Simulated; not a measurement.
Starting structure of a cell relaxation (symmetry kept):

```cif
data_structure
_symmetry_space_group_name_H-M 'I4/mmm'
_symmetry_Int_Tables_number 139
_cell_length_a 4.1234
_cell_length_b 4.1234
_cell_length_c 6.8111
_cell_angle_alpha 90.000
_cell_angle_beta 90.000
_cell_angle_gamma 90.000
_cell_volume 115.81
loop_
_atom_site_label
_atom_site_type_symbol
_atom_site_symmetry_multiplicity
_atom_site_Wyckoff_symbol
_atom_site_fract_x
_atom_site_fract_y
_atom_site_fract_z
_atom_site_occupancy
Sr1 Sr 2 a 0.00000 0.00000 0.00000 1
C1 C 4 e 0.00000 0.00000 0.40746 1
```

The calculation used an electronic-structure code, DFT PBE, scalar-relativistic, plane waves, PAW.

Plane waves to 420 eV, a k mesh through Γ of 10×10×10 on the computed 3-atom cell and Gaussian smearing (0.02 eV); no spin polarisation.

What does it relax to?

The volume goes down by 0.02 Å³/atom to 19.28 Å³/atom, and the energy changes by under 0.1 meV/atom. Final structure:
```yaml
crystal:
  lattice:
    - [-2.06159, 2.06159, 3.40286]
    - [2.06159, -2.06159, 3.40286]
    - [2.06159, 2.06159, -3.40286]
  atoms:
    - { symbol: Sr, position: [0.00000, 0.00000, 0.00000] }
    - { symbol: C, position: [0.40735, 0.40735, 0.00000] }
    - { symbol: C, position: [0.59265, 0.59265, 0.00000] }
```

A run of the PBE cell relaxation behind this (3 atoms in its input) took 13 s (wall time) on 2 threads of Arm Neoverse V1. The command was `dft run input.yaml --threads 2 --pin off --max-ram 5120MiB --backend cpu --events-out ev --progress --plain --runs-dir out`. The host was shared with other jobs. The program was a development build.
